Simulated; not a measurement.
CrTe2:

```
Te Cr
1.0
     3.86326    0.00000    0.00000
    -1.93163    3.34568    0.00000
     0.00000    0.00000    6.19955
Te Cr
2 1
Direct
  0.66667 0.33333 0.74788
  0.33333 0.66667 0.25212
  0.00000 0.00000 0.50000
```

The cell is a database's computed one.

Base run:

```yaml
Program: an electronic-structure code
Functional: BLYP
Potentials_or_basis: built-in PAW
Cutoff: "420 eV (not typed: the program's choice for these potentials)"
k_mesh: 8 × 8 × 5
Occupations: fermi-dirac, width 0.05 eV
Spin: collinear spin, ferromagnetic start
Starting_moments: "[0.0, 0.0, 3.0] μB"
```

Its results: band gap on the k mesh none (metal or under the smearing width); pressure 3.6 GPa; net moment 2.50 μB per cell; site moments Te -0.13; Cr +2.69 μB; largest force 0.140 eV/Å.

The run is repeated on the same cell with these changes: functional from BLYP to PBE; occupations from fermi-dirac, width 0.05 eV to gaussian, width 0.012 eV. What comes out?

Band gap on the k mesh none (metal or under the smearing width); pressure -0.5 GPa; net moment 2.57 μB per cell; site moments Te -0.13; Cr +2.75 μB; largest force 0.059 eV/Å.

Caveats: this functional lacks dispersion, which binds the layers, so the pressure and a relaxed spacing across them are unreliable; a cell with one magnetic atom can't hold antiferromagnetic order, which such compounds often take; spin-orbit coupling is left out, which moves the levels of the heavy elements (some runs); the PAW data sets come from PBE, with cores solved anew for the run's functional, which leaves a small shift of forces and pressure (some runs).

Wall-clock times with 3 atoms in the input: PBE single point, 11 s; BLYP band structure, 22 s. They ran on 2 threads of Intel Xeon Platinum 8259CL (Skylake/Cascade Lake). Launch command: `dft run input.yaml --threads 2 --pin off --max-ram 5632MiB --backend cpu --events-out ev --progress --plain --runs-dir out`. Each time covers all that its run computed. The hosts were shared, and the program was a development build.
